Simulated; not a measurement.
Calculated 176Lu nuclear quadrupole resonance for Lu₂Sn₂O₇

Cell: a computed structure from the Materials Project (it need not be an observed phase), atoms as given.

Space group Fd-3m:1 (No. 227); a = 10.2654 Å.

```csv
site,Wyckoff,site symmetry,x,y,z
Lu,16d,.-3m,0.3750,0.3750,0.6250
Sn,16c,.-3m,0.3750,0.3750,0.1250
O9,8b,-43m,0.2500,0.2500,0.7500
O11,48f,2.mm,0.7500,0.5333,0.2500
```

One atom of each set is listed; the run and its k-mesh use a cell of 22 atoms with edges of 7.26, 7.26, 7.26 Å.

Method: Kohn–Sham DFT, r2SCAN, plane waves and PAW, scalar-relativistic, 500 eV cutoff, Γ-centred 4×4×4 k-points, Fermi–Dirac smearing 0.02 eV.

176Lu: I = 7, Q = 4970 mb (year-2017 value). Static lattice, zero field.

**Question.** The simulated lines lie at 19.8, 59.4, 99.1, 138.7, 178.3, 217.9, 257.5 MHz. What are |C_Q|, η and |V_zz| at Lu?

**Answer.** The lines follow from diagonalising the quadrupole Hamiltonian. Here |C_Q| = 2404 MHz, η = 0.00 and |V_zz| = 20.0 × 10²¹ V/m². The calculation gives V_zz negative; the lines don't show the sign. The site has 8 O at 2.22–2.44 Å.

An axis of threefold or higher order runs through Lu, so V_zz lies along it and η is zero.

Without spin–orbit coupling the gradients at and beside Lu can be off by some per cent, at some sites by more.

Cost: a run of the calculation behind this (22 atoms in its input) took 75 s on one thread of Arm Neoverse V2. Launch command: `dft run input.yaml --threads 1 --pin off --max-ram 2560MiB --backend cpu --events-out ev --progress --plain --runs-dir out`. The host was shared, and the program was a development build.
